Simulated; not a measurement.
# TiH2: a two-dimensional strain map, part 2 of 3

This session takes TiH2 and sets out to map the energy over biaxial and axial strain.

DFT PBEsol, scalar-relativistic, plane waves, PAW. The steps go on from the part before.

## (13) At p = -0.080, q = 0.040

The input, input.yaml:

```yaml
crystal:
  lattice:
    - [-1.46878, 1.46878, 2.21884]
    - [1.46878, -1.46878, 2.21884]
    - [1.46878, 1.46878, -2.21884]
  atoms:
    - { symbol: Ti, position: [0.0, 0.0, 0.0] }
    - { symbol: H, position: [0.75, 0.25, 0.5] }
    - { symbol: H, position: [0.25, 0.75, 0.5] }
basis:
  ecutwfc: 420
kpoints:
  mp_grid: { grid: [20, 20, 20] }
hamiltonian:
  xc: pbesol
scf:
  occupations: { method: gaussian, width: 0.15 }
output:
  forces: true
  stress: true
  eigenvalues: true
```

Run with:

```bash
$ dft run input.yaml --threads 1 --pin off --max-ram 2560MiB --backend cpu --events-out ev --progress --plain --runs-dir out
```

What it wrote (excerpt; [...] marks lines left out):

```text
[...]
SCF converged after 6 iterations
Free energy (F): -2506.836037 eV
[...]
E sigma→0 (E₀):  -2506.829655 eV
Entropy (-TS):   -0.012764 eV (-4.255 meV/atom)
Fermi energy:    13.689337 eV
[...]
--- Forces (eV/Å), atoms counted from 1 ---
  atom   1  Ti     0.00000000     0.00000000     0.00000000
  atom   2  H      0.00000000    -0.00000000     0.00000000
  atom   3  H     -0.00000000    -0.00000000     0.00000000
[...]
--- Stress (GPa, compression-positive) ---
       15.690645       0.000000       0.000000
        0.000000      15.690645       0.000000
        0.000000       0.000000      16.465063
  P = ⅓ Tr σ = 15.9488 GPa (159.488 kbar)
--- Band table (eV; the first three rows and the last of 641) ---
  k-point 0: bands = ["-43.0690", "-19.2063", "-19.1509", "-19.1509", "2.5681", "13.1330", "13.5230", "13.5230", "14.6014", "15.1297", "15.7900"]
[...]
```

Wall time 8.7 s (1 thread of Arm Neoverse V1, shared host); peak memory 0.41 GiB.

## (14) p = -0.040, q = -0.080

Edit input.yaml of step 13 so:

```diff
@@ -2,5 +2,5 @@
   lattice:
-    - [-1.46878, 1.46878, 2.21884]
-    - [1.46878, -1.46878, 2.21884]
-    - [1.46878, 1.46878, -2.21884]
+    - [-1.53264, 1.53264, 1.96282]
+    - [1.53264, -1.53264, 1.96282]
+    - [1.53264, 1.53264, -1.96282]
   atoms:
```

Run with:

```bash
$ dft run input.yaml --threads 1 --pin off --max-ram 2560MiB --backend cpu --events-out ev --progress --plain --runs-dir out
```

What it wrote (excerpt; [...] marks lines left out):

```text
Warning: RAYON_NUM_THREADS=1 ignored (pool sized by the plan → 1); use --threads N
[...]
Pseudopotentials: kind: paw
Pseudopotential: Ti, paw, valence charge 12, recommended cutoff 420 eV (normal), Ti.paw
Pseudopotential: H, paw, valence charge 1, recommended cutoff 420 eV (normal), H.paw
Functional definition: PBEsol
[...]
Crystal: 3 atoms, lattice volume = 18.443 Å³
[...]
  atom   2  H      0.00000000    -0.00000000     0.00000000
  atom   3  H      0.00000000    -0.00000000     0.00000000
[...]
--- Stress (GPa, compression-positive) ---
       24.331621       0.000000       0.000000
        0.000000      24.331621       0.000000
        0.000000       0.000000      22.793264
  P = ⅓ Tr σ = 23.8188 GPa (238.188 kbar)
--- Band table (eV; the first three rows and the last of 641) ---
  k-point 0: bands = ["-42.4140", "-18.4940", "-18.4940", "-18.4527", "2.9732", "13.8242", "13.8242", "14.3708", "15.3305", "15.6882", "16.5030"]
[...]
```

Run time: 8.8 s. Hardware: 1 thread of Arm Neoverse V1, shared host; peak memory 0.41 GiB.

## (15) Point p = -0.040, q = 0.000

Edit input.yaml of step 14 so:

```diff
@@ -2,5 +2,5 @@
   lattice:
-    - [-1.53264, 1.53264, 1.96282]
-    - [1.53264, -1.53264, 1.96282]
-    - [1.53264, 1.53264, -1.96282]
+    - [-1.53264, 1.53264, 2.1335]
+    - [1.53264, -1.53264, 2.1335]
+    - [1.53264, 1.53264, -2.1335]
   atoms:
```

Run with:

```bash
$ dft run input.yaml --threads 1 --pin off --max-ram 2560MiB --backend cpu --events-out ev --progress --plain --runs-dir out
```

What it wrote (excerpt; [...] marks lines left out):

```text
[...]
SCF converged after 7 iterations
Free energy (F): -2506.896992 eV
[...]
E sigma→0 (E₀):  -2506.887439 eV
Entropy (-TS):   -0.019107 eV (-6.369 meV/atom)
Fermi energy:    12.977894 eV
[...]
--- Forces (eV/Å), atoms counted from 1 ---
  atom   1  Ti    -0.00000000     0.00000000     0.00000000
  atom   2  H     -0.00000000     0.00000000     0.00000000
  atom   3  H     -0.00000000     0.00000000     0.00000000
[...]
--- Stress (GPa, compression-positive) ---
        7.510810       0.000000       0.000000
        0.000000       7.510810       0.000000
        0.000000       0.000000       6.944964
  P = ⅓ Tr σ = 7.3222 GPa (73.222 kbar)
--- Band table (eV; the first three rows and the last of 641) ---
  k-point 0: bands = ["-43.8461", "-19.9858", "-19.9858", "-19.9767", "2.0962", "12.6577", "12.6577", "12.7419", "13.7784", "14.6117", "14.7458"]
[...]
```

Wall time 11 s (1 thread of Arm Neoverse V1, shared host); peak memory 0.41 GiB.

## (16) At p = -0.040, q = 0.080

Edit input.yaml of step 15 so:

```diff
@@ -2,5 +2,5 @@
   lattice:
-    - [-1.53264, 1.53264, 2.1335]
-    - [1.53264, -1.53264, 2.1335]
-    - [1.53264, 1.53264, -2.1335]
+    - [-1.53264, 1.53264, 2.30418]
+    - [1.53264, -1.53264, 2.30418]
+    - [1.53264, 1.53264, -2.30418]
   atoms:
```

Run with:

```bash
$ dft run input.yaml --threads 1 --pin off --max-ram 2560MiB --backend cpu --events-out ev --progress --plain --runs-dir out
```

What it wrote (excerpt; [...] marks lines left out):

```text
[...]
SCF converged after 7 iterations
Free energy (F): -2506.906479 eV
[...]
E sigma→0 (E₀):  -2506.898671 eV
Entropy (-TS):   -0.015616 eV (-5.205 meV/atom)
Fermi energy:    11.869362 eV
[...]
--- Forces (eV/Å), atoms counted from 1 ---
  atom   1  Ti     0.00000000     0.00000000    -0.00000000
  atom   2  H      0.00000000     0.00000000     0.00000000
  atom   3  H      0.00000000    -0.00000000     0.00000000
[...]
--- Stress (GPa, compression-positive) ---
       -4.668273       0.000000       0.000000
        0.000000      -4.668273      -0.000000
        0.000000      -0.000000      -5.305376
  P = ⅓ Tr σ = -4.8806 GPa (-48.806 kbar)
--- Band table (eV; the first three rows and the last of 641) ---
  k-point 0: bands = ["-45.0955", "-21.3025", "-21.2632", "-21.2632", "1.3558", "11.3969", "11.7127", "11.7127", "12.5972", "13.1153", "13.6299"]
[...]
```

Wall time 12 s (1 thread of Arm Neoverse V1, shared host); peak memory 0.42 GiB.

## (17) p = 0.000, q = -0.040

Edit input.yaml of step 16 so:

```diff
@@ -2,5 +2,5 @@
   lattice:
-    - [-1.53264, 1.53264, 2.30418]
-    - [1.53264, -1.53264, 2.30418]
-    - [1.53264, 1.53264, -2.30418]
+    - [-1.5965, 1.5965, 2.04816]
+    - [1.5965, -1.5965, 2.04816]
+    - [1.5965, 1.5965, -2.04816]
   atoms:
```

Run with:

```bash
$ dft run input.yaml --threads 1 --pin off --max-ram 2560MiB --backend cpu --events-out ev --progress --plain --runs-dir out
```

What it wrote (excerpt; [...] marks lines left out):

```text
[...]
SCF converged after 6 iterations
Free energy (F): -2506.918373 eV
[...]
E sigma→0 (E₀):  -2506.913162 eV
Entropy (-TS):   -0.010422 eV (-3.474 meV/atom)
Fermi energy:    12.390827 eV
[...]
--- Forces (eV/Å), atoms counted from 1 ---
  atom   1  Ti    -0.00000000     0.00000000     0.00000000
  atom   2  H      0.00000000    -0.00000000     0.00000000
  atom   3  H     -0.00000000     0.00000000     0.00000000
[...]
--- Stress (GPa, compression-positive) ---
       -0.633179      -0.000000       0.000000
       -0.000000      -0.633179       0.000000
        0.000000       0.000000       0.707203
  P = ⅓ Tr σ = -0.1864 GPa (-1.864 kbar)
--- Band table (eV; the first three rows and the last of 641) ---
  k-point 0: bands = ["-44.5157", "-20.6857", "-20.6857", "-20.6576", "1.6825", "11.9885", "11.9885", "12.4601", "13.2435", "13.5890", "14.2674"]
[...]
```

Run time: 9.7 s. Hardware: 1 thread of Arm Neoverse V1, shared host; peak memory 0.42 GiB.

## (18) Point p = 0.000, q = 0.040

Edit input.yaml of step 17 so:

```diff
@@ -2,5 +2,5 @@
   lattice:
-    - [-1.5965, 1.5965, 2.04816]
-    - [1.5965, -1.5965, 2.04816]
-    - [1.5965, 1.5965, -2.04816]
+    - [-1.5965, 1.5965, 2.21884]
+    - [1.5965, -1.5965, 2.21884]
+    - [1.5965, 1.5965, -2.21884]
   atoms:
```

Run with:

```bash
$ dft run input.yaml --threads 1 --pin off --max-ram 2560MiB --backend cpu --events-out ev --progress --plain --runs-dir out
```

What it wrote (excerpt; [...] marks lines left out):

```text
Warning: RAYON_NUM_THREADS=1 ignored (pool sized by the plan → 1); use --threads N
[...]
Pseudopotentials: kind: paw
Pseudopotential: Ti, paw, valence charge 12, recommended cutoff 420 eV (normal), Ti.paw
Pseudopotential: H, paw, valence charge 1, recommended cutoff 420 eV (normal), H.paw
Functional definition: PBEsol
[...]
Crystal: 3 atoms, lattice volume = 22.622 Å³
[...]
  atom   2  H      0.00000000     0.00000000     0.00000000
  atom   3  H      0.00000000     0.00000000     0.00000000
[...]
--- Stress (GPa, compression-positive) ---
       -9.971762       0.000000       0.000000
        0.000000      -9.971762       0.000000
        0.000000       0.000000     -10.038458
  P = ⅓ Tr σ = -9.9940 GPa (-99.940 kbar)
--- Band table (eV; the first three rows and the last of 641) ---
  k-point 0: bands = ["-45.7775", "-21.9816", "-21.9816", "-21.9745", "0.9760", "10.9683", "10.9683", "11.0498", "11.8872", "12.6301", "12.7546"]
[...]
```

Wall time 11 s (1 thread of Arm Neoverse V1, shared host); peak memory 0.43 GiB.

## (19) At p = 0.040, q = -0.080

Edit input.yaml of step 18 so:

```diff
@@ -2,5 +2,5 @@
   lattice:
-    - [-1.5965, 1.5965, 2.21884]
-    - [1.5965, -1.5965, 2.21884]
-    - [1.5965, 1.5965, -2.21884]
+    - [-1.66036, 1.66036, 1.96282]
+    - [1.66036, -1.66036, 1.96282]
+    - [1.66036, 1.66036, -1.96282]
   atoms:
```

Run with:

```bash
$ dft run input.yaml --threads 1 --pin off --max-ram 2560MiB --backend cpu --events-out ev --progress --plain --runs-dir out
```

What it wrote (excerpt; [...] marks lines left out):

```text
[...]
SCF converged after 6 iterations
Free energy (F): -2506.863175 eV
[...]
E sigma→0 (E₀):  -2506.859570 eV
Entropy (-TS):   -0.007210 eV (-2.403 meV/atom)
Fermi energy:    11.883760 eV
[...]
--- Forces (eV/Å), atoms counted from 1 ---
  atom   1  Ti    -0.00000000     0.00000000    -0.00000000
  atom   2  H     -0.00000000    -0.00000000     0.00000000
  atom   3  H     -0.00000000    -0.00000000     0.00000000
[...]
--- Stress (GPa, compression-positive) ---
       -9.717248      -0.000000       0.000000
       -0.000000      -9.717248       0.000000
        0.000000       0.000000       0.236294
  P = ⅓ Tr σ = -6.3994 GPa (-63.994 kbar)
--- Band table (eV; the first three rows and the last of 641) ---
  k-point 0: bands = ["-45.0790", "-21.2621", "-21.2621", "-21.2459", "1.3230", "11.5008", "11.5008", "12.2752", "12.7092", "12.9772", "13.7101"]
[...]
```

Wall time 9.5 s (1 thread of Arm Neoverse V1, shared host); peak memory 0.43 GiB.

## (20) At p = 0.040, q = 0.000

Edit input.yaml of step 19 so:

```diff
@@ -2,5 +2,5 @@
   lattice:
-    - [-1.66036, 1.66036, 1.96282]
-    - [1.66036, -1.66036, 1.96282]
-    - [1.66036, 1.66036, -1.96282]
+    - [-1.66036, 1.66036, 2.1335]
+    - [1.66036, -1.66036, 2.1335]
+    - [1.66036, 1.66036, -2.1335]
   atoms:
```

Run with:

```bash
$ dft run input.yaml --threads 1 --pin off --max-ram 2560MiB --backend cpu --events-out ev --progress --plain --runs-dir out
```

What it wrote (excerpt; [...] marks lines left out):

```text
[...]
SCF converged after 6 iterations
Free energy (F): -2506.785524 eV
[...]
E sigma→0 (E₀):  -2506.779136 eV
Entropy (-TS):   -0.012774 eV (-4.258 meV/atom)
Fermi energy:    10.737294 eV
[...]
--- Forces (eV/Å), atoms counted from 1 ---
  atom   1  Ti    -0.00000000     0.00000000     0.00000000
  atom   2  H      0.00000000     0.00000000     0.00000000
  atom   3  H      0.00000000     0.00000000     0.00000000
[...]
--- Stress (GPa, compression-positive) ---
      -15.451530       0.000000       0.000000
        0.000000     -15.451530       0.000000
        0.000000       0.000000     -12.519081
  P = ⅓ Tr σ = -14.4740 GPa (-144.740 kbar)
--- Band table (eV; the first three rows and the last of 641) ---
  k-point 0: bands = ["-46.3701", "-22.5908", "-22.5908", "-22.5734", "0.6440", "10.3823", "10.3823", "10.7914", "11.4163", "11.7582", "12.3244"]
[...]
```

It took 10 s on 1 thread of Arm Neoverse V1, shared host; peak memory 0.44 GiB.

## (21) p = 0.040, q = 0.080

Edit input.yaml of step 20 so:

```diff
@@ -2,5 +2,5 @@
   lattice:
-    - [-1.66036, 1.66036, 2.1335]
-    - [1.66036, -1.66036, 2.1335]
-    - [1.66036, 1.66036, -2.1335]
+    - [-1.66036, 1.66036, 2.30418]
+    - [1.66036, -1.66036, 2.30418]
+    - [1.66036, 1.66036, -2.30418]
   atoms:
```

Run with:

```bash
$ dft run input.yaml --threads 1 --pin off --max-ram 2560MiB --backend cpu --events-out ev --progress --plain --runs-dir out
```

What it wrote (excerpt; [...] marks lines left out):

```text
[...]
SCF converged after 6 iterations
Free energy (F): -2506.591241 eV
[...]
E sigma→0 (E₀):  -2506.579043 eV
Entropy (-TS):   -0.024396 eV (-8.132 meV/atom)
Fermi energy:    9.739716 eV
[...]
--- Forces (eV/Å), atoms counted from 1 ---
  atom   1  Ti    -0.00000000     0.00000000    -0.00000000
  atom   2  H     -0.00000000    -0.00000000     0.00000000
  atom   3  H     -0.00000000     0.00000000     0.00000000
[...]
--- Stress (GPa, compression-positive) ---
      -20.092537      -0.000000       0.000000
       -0.000000     -20.092537      -0.000000
        0.000000       0.000000     -19.781892
  P = ⅓ Tr σ = -19.9890 GPa (-199.890 kbar)
--- Band table (eV; the first three rows and the last of 641) ---
  k-point 0: bands = ["-47.4797", "-23.7204", "-23.7204", "-23.7152", "0.0694", "9.4871", "9.4871", "9.5653", "10.2252", "10.9031", "11.0171"]
[...]
```

Run time: 10 s. Hardware: 1 thread of Arm Neoverse V1, shared host; peak memory 0.45 GiB.

## (22) At p = 0.080, q = -0.040

Edit input.yaml of step 21 so:

```diff
@@ -2,5 +2,5 @@
   lattice:
-    - [-1.66036, 1.66036, 2.30418]
-    - [1.66036, -1.66036, 2.30418]
-    - [1.66036, 1.66036, -2.30418]
+    - [-1.72422, 1.72422, 2.04816]
+    - [1.72422, -1.72422, 2.04816]
+    - [1.72422, 1.72422, -2.04816]
   atoms:
```

Run with:

```bash
$ dft run input.yaml --threads 1 --pin off --max-ram 2560MiB --backend cpu --events-out ev --progress --plain --runs-dir out
```

What it wrote (excerpt; [...] marks lines left out):

```text
[...]
SCF converged after 6 iterations
Free energy (F): -2506.649518 eV
[...]
E sigma→0 (E₀):  -2506.645188 eV
Entropy (-TS):   -0.008660 eV (-2.887 meV/atom)
Fermi energy:    10.288584 eV
[...]
--- Forces (eV/Å), atoms counted from 1 ---
  atom   1  Ti    -0.00000000     0.00000000     0.00000000
  atom   2  H     -0.00000000     0.00000000     0.00000000
  atom   3  H      0.00000000    -0.00000000     0.00000000
[...]
--- Stress (GPa, compression-positive) ---
      -21.654646      -0.000000       0.000000
       -0.000000     -21.654646       0.000000
        0.000000       0.000000     -11.157634
  P = ⅓ Tr σ = -18.1556 GPa (-181.556 kbar)
--- Band table (eV; the first three rows and the last of 641) ---
  k-point 0: bands = ["-46.8734", "-23.0981", "-23.0981", "-23.0956", "0.3557", "9.9453", "9.9453", "10.6117", "11.0048", "11.1741", "11.8386"]
[...]
```

Run time: 10 s. Hardware: 1 thread of Arm Neoverse V1, shared host; peak memory 0.44 GiB.

## (23) Point p = 0.080, q = 0.040

Edit input.yaml of step 22 so:

```diff
@@ -2,5 +2,5 @@
   lattice:
-    - [-1.72422, 1.72422, 2.04816]
-    - [1.72422, -1.72422, 2.04816]
-    - [1.72422, 1.72422, -2.04816]
+    - [-1.72422, 1.72422, 2.21884]
+    - [1.72422, -1.72422, 2.21884]
+    - [1.72422, 1.72422, -2.21884]
   atoms:
@@ -21 +21,5 @@
   eigenvalues: true
+  write_density: true
+  write_potential: true
+  elf: true
+  volumetric_format: npy
```

Run with:

```bash
$ dft run input.yaml --threads 1 --pin off --max-ram 2560MiB --backend cpu --events-out ev --progress --plain --runs-dir out
```

What it wrote:

```text
[... 30 lines left out ...]
SCF 1 converged in 6 iterations: F = -2506.447642 eV  dr2 = 1.94e-8
SCF converged after 6 iterations
Free energy (F): -2506.447642 eV
Harris-Foulkes:  -2506.447642 eV  (|F-HF|=1.41e-8)
Internal energy: -2506.431997 eV  (E = F + TS)
E sigma→0 (E₀):  -2506.439820 eV
Entropy (-TS):   -0.015645 eV (-5.215 meV/atom)
Fermi energy:    9.285637 eV
--- Per-component energies (eV) ---
  E_band       = -209.667472
  E_kinetic    = 294.723250
  E_local      = -987.016781  (includes V_loc(G=0)·N_el)
  E_nonlocal   = 11.785809
  E_hartree    = 392.437892
  E_xc         = -113.405182
  E_vxc        = -143.291606  (∫ρ·V_xc dr)
  E_paw        = -1022.873865  (= ΣΔE_a)
  E_vpaw       = -170.736634  (= ΣTr[D̂ρ^β])
  E_aug_tail   = -0.002125  (compensation charges beyond the density's cutoff)
  E_ewald      = -1082.220380
  E_core_change = 0.139384  (= ΣΔE_core)
  E_smearing   = -0.015645  (= −TS)
  E_closure    = 0.000000  (closes the sum)
  Σ components = -2506.447642   (vs F -2506.447642, Δ=0.00e0)
--- Forces (eV/Å), atoms counted from 1 ---
  atom   1  Ti    -0.00000000     0.00000000     0.00000000
  atom   2  H      0.00000000     0.00000000     0.00000000
  atom   3  H      0.00000000     0.00000000     0.00000000
  max |Σ_I F_I| component: 4.34e-19 eV/Å
--- Stress (GPa, compression-positive) ---
      -23.780434      -0.000000       0.000000
       -0.000000     -23.780434       0.000000
        0.000000       0.000000     -20.006130
  P = ⅓ Tr σ = -22.5223 GPa (-225.223 kbar)
--- Band table (eV; the first three rows and the last of 641) ---
  k-point 0: bands = ["-48.0040", "-24.2529", "-24.2529", "-24.2443", "-0.1993", "8.9721", "8.9721", "9.3285", "9.8139", "10.1558", "10.6292"]
  k-point 1: bands = ["-48.0033", "-24.2577", "-24.2539", "-24.2461", "-0.1343", "8.4519", "9.0088", "9.3520", "10.1276", "10.3714", "10.6168"]
  k-point 2: bands = ["-48.0013", "-24.2717", "-24.2568", "-24.2513", "0.0588", "7.7094", "9.1183", "9.4224", "10.0176", "10.6049", "11.2210"]
  k-point 640: bands = ["-47.9674", "-24.4322", "-24.3395", "-24.3395", "3.7969", "5.1240", "6.9986", "11.1002", "11.1209", "11.1209", "14.9927"]
```

Wall time 14 s (1 thread of Arm Neoverse V1, shared host); peak memory 0.44 GiB.

Axes a, b and c in the maps are those of this run's conventional cell (a, b, c = 3.448, 3.448, 4.438 Å).

Density in a lattice plane of the grid's cell (edges 3.45 and 4.44 Å, at 0.000 of the third edge), which holds Ti and H.

Values in e/Å³, 12 rows by 10 columns:
```
 7.57  5.10  1.31  0.28  0.23  0.26  0.23  0.28  1.31  5.10
 1.81  1.10  0.39  0.29  0.50  0.77  0.50  0.29  0.39  1.10
 0.22  0.20  0.19  0.31  0.78  1.60  0.78  0.31  0.19  0.20
 0.10  0.10  0.13  0.23  0.48  0.77  0.48  0.23  0.13  0.10
 0.08  0.08  0.10  0.14  0.21  0.26  0.21  0.14  0.10  0.08
 0.07  0.07  0.09  0.11  0.14  0.16  0.14  0.11  0.09  0.07
 0.08  0.08  0.10  0.14  0.21  0.26  0.21  0.14  0.10  0.08
 0.10  0.10  0.13  0.23  0.48  0.77  0.48  0.23  0.13  0.10
 0.22  0.20  0.19  0.31  0.78  1.60  0.78  0.31  0.19  0.20
 1.81  1.10  0.39  0.29  0.50  0.77  0.50  0.29  0.39  1.10
 7.57  5.10  1.31  0.28  0.23  0.26  0.23  0.28  1.31  5.10
10.13  7.94  2.29  0.30  0.16  0.16  0.16  0.30  2.29  7.94
```
Columns run along the first of these edges and rows up along the second, over one cell in 10 and 12 even steps from the bottom left corner. Atoms in the plane (fractional): Ti at (0.00, 0.00), H at (0.50, 0.75), H at (0.50, 0.25).

ELF in the same plane.

Values, 12 rows by 10 columns:
```
0.44 0.61 0.39 0.11 0.43 0.66 0.42 0.11 0.39 0.61
0.51 0.39 0.15 0.38 0.91 0.98 0.91 0.38 0.15 0.39
0.11 0.10 0.21 0.71 0.99 1.00 0.99 0.71 0.21 0.10
0.14 0.18 0.33 0.69 0.94 0.98 0.94 0.69 0.33 0.18
0.24 0.25 0.29 0.40 0.57 0.66 0.57 0.40 0.29 0.25
0.27 0.25 0.25 0.24 0.24 0.24 0.24 0.24 0.25 0.25
0.24 0.25 0.29 0.40 0.57 0.66 0.57 0.40 0.29 0.25
0.14 0.18 0.33 0.69 0.94 0.98 0.94 0.69 0.33 0.18
0.11 0.10 0.21 0.71 0.99 1.00 0.99 0.71 0.21 0.10
0.51 0.39 0.15 0.38 0.91 0.98 0.91 0.38 0.15 0.39
0.44 0.61 0.39 0.11 0.42 0.66 0.43 0.11 0.39 0.61
0.00 0.39 0.50 0.10 0.14 0.24 0.14 0.10 0.50 0.39
```
Columns run along the first of these edges and rows up along the second, over one cell in 10 and 12 even steps from the bottom left corner. Atoms in the plane (fractional): Ti at (0.00, 0.00), H at (0.50, 0.75), H at (0.50, 0.25).

Both are smooth fields of the valence electrons: close to the nuclei they are not physical.

Outside the cores ELF peaks at 1.00 at H.

## (24) Point p = -0.040, q = -0.040

Edit input.yaml of step 23 so:

```diff
@@ -2,5 +2,5 @@
   lattice:
-    - [-1.72422, 1.72422, 2.21884]
-    - [1.72422, -1.72422, 2.21884]
-    - [1.72422, 1.72422, -2.21884]
+    - [-1.53264, 1.53264, 2.04816]
+    - [1.53264, -1.53264, 2.04816]
+    - [1.53264, 1.53264, -2.04816]
   atoms:
@@ -21,5 +21 @@
   eigenvalues: true
-  write_density: true
-  write_potential: true
-  elf: true
-  volumetric_format: npy
```

Run with:

```bash
$ dft run input.yaml --threads 1 --pin off --max-ram 2560MiB --backend cpu --events-out ev --progress --plain --runs-dir out
```

What it wrote (excerpt; [...] marks lines left out):

```text
Warning: RAYON_NUM_THREADS=1 ignored (pool sized by the plan → 1); use --threads N
[...]
Pseudopotentials: kind: paw
Pseudopotential: Ti, paw, valence charge 12, recommended cutoff 420 eV (normal), Ti.paw
Pseudopotential: H, paw, valence charge 1, recommended cutoff 420 eV (normal), H.paw
Functional definition: PBEsol
[...]
Crystal: 3 atoms, lattice volume = 19.244 Å³
[...]
  atom   2  H      0.00000000    -0.00000000     0.00000000
  atom   3  H     -0.00000000    -0.00000000     0.00000000
[...]
--- Stress (GPa, compression-positive) ---
       15.592261       0.000000       0.000000
        0.000000      15.592261       0.000000
        0.000000       0.000000      13.644460
  P = ⅓ Tr σ = 14.9430 GPa (149.430 kbar)
--- Band table (eV; the first three rows and the last of 641) ---
  k-point 0: bands = ["-43.1561", "-19.2708", "-19.2708", "-19.2427", "2.5158", "13.2080", "13.2080", "13.5151", "14.5006", "15.1366", "15.6119"]
[...]
```

It took 8.5 s on 1 thread of Arm Neoverse V1, shared host; peak memory 0.41 GiB.

(Continued in part 3 of 3.)
